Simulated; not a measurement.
# B2O3: the band gap up the ladder of functionals

The task here is to estimate one member of a computed series from the others.

The runs shown are made with an electronic-structure code. PAW datasets, plane waves. Spin-unpolarised throughout; all numbers are computed.

## The system as given

The cell was relaxed beforehand with r2SCAN.

Space group Cmc2_1 (No. 36), orthorhombic; conventional cell a = 7.808 Å, b = 4.617 Å, c = 4.132 Å, 7.45 Å³ an atom. B has 4 O at 1.38–1.51 Å; O has 2 B at 1.38 Å; O has 3 B at 1.49–1.51 Å.

Structure file:

```xyz
10
Lattice="3.9041 -2.3084 0.0000 3.9041 2.3084 0.0000 0.0000 0.0000 4.1322" Properties=species:S:1:pos:R:3 pbc="T T T"
B     1.2888   -0.7346    1.7859
B     6.5194    0.7346    3.8521
B     1.2888    0.7346    3.8521
B     6.5194   -0.7346    1.7859
O     3.9041    1.1758    2.0649
O     3.9041   -1.1758    4.1311
O     6.1752    0.6020    2.4035
O     1.6330   -0.6020    0.3374
O     6.1752   -0.6020    0.3374
O     1.6330    0.6020    2.4035
```

Set-up of the first run:

The input, input.yaml:

```yaml
crystal:
  lattice:
    - [3.9040662783, -2.3083896211, 0.0]
    - [3.9040662783, 2.3083896211, 0.0]
    - [0.0, 0.0, 4.1322417994]
  atoms:
    - { symbol: B, position: [0.3241716873, 0.0059407521, 0.4321956756] }
    - { symbol: B, position: [0.6758283127, 0.9940592479, 0.9321956756] }
    - { symbol: B, position: [0.0059407521, 0.3241716873, 0.9321956756] }
    - { symbol: B, position: [0.9940592479, 0.6758283127, 0.4321956756] }
    - { symbol: O, position: [0.2453258966, 0.7546741034, 0.4997165176] }
    - { symbol: O, position: [0.7546741034, 0.2453258966, 0.9997165176] }
    - { symbol: O, position: [0.6604686433, 0.921259961, 0.5816450706] }
    - { symbol: O, position: [0.3395313567, 0.078740039, 0.0816450706] }
    - { symbol: O, position: [0.921259961, 0.6604686433, 0.0816450706] }
    - { symbol: O, position: [0.078740039, 0.3395313567, 0.5816450706] }
kpoints:
  mp_grid: { grid: [6, 6, 6] }
  band_path:
    path:
      - [[0.0, 0.0, 0.0], [0.5, 0.5, 0.0], [0.662597496853, 0.337402503147, 0.0]]
      - [[0.337402503147, -0.337402503147, 0.0], [0.0, 0.0, 0.0], [0.0, 0.0, -0.5], [0.337402503147, -0.337402503147, -0.5]]
      - [[0.662597496853, 0.337402503147, -0.5], [0.5, 0.5, -0.5], [0.5, 0.5, 0.0]]
      - [[0.0, 0.0, 0.0], [0.5, -2.58931876362e-18, 0.0], [0.5, -2.58931876362e-18, -0.5], [0.0, 0.0, -0.5], [0.5, 0.5, -0.5]]
    npoints: 10
hamiltonian:
  xc: pbe
scf:
  occupations: { method: fermi_dirac, width: 0.02 }
  n_extra_bands: 6
output:
  forces: true
  stress: true
  eigenvalues: true
  write_density: true
  write_potential: true
  elf: true
  volumetric_format: npy
```

Launch:

```
$ dft run input.yaml --threads 4 --pin off --max-ram 6451MiB --backend cpu --events-out ev --progress --plain --runs-dir out
```

Steps of the session up to this table: Band structure with PBE; r2SCAN at the same geometry; HSE06; Single point with PBE0.

One table of the session follows, with a row left open; its other results are not shown here.

```
 level  gap (eV)
   PBE         ?
r2SCAN      9.36
 HSE06     10.63
  PBE0     11.40
```

Q: Estimate the row for PBE from the others.

The run gave: gap (eV): 8.65. In the column «gap (eV)» it is the lowest.

PBE gives the least gap, 8.65 eV, and PBE0 the largest, 11.40 eV. Against HSE06, PBE is short by 1.98 eV, at 81 % of it, and r2SCAN 88 %. PBE0 lies 0.76 eV above HSE06, which differs from it by screening the long-range exchange.

Caveats from the session: Warnings in the runs' records: stress exchange threshold loose, stress scf threshold loose.

Wall-clock times with 10 atoms in the input: PBE band structure, 11 s; r2SCAN single point, 12 s; HSE06 single point, 6 min; PBE0 single point, 7.6 min. They ran on 4 threads of AMD EPYC (Zen 3). Each time covers all that its run computed. The hosts were shared, and the program was a development build.
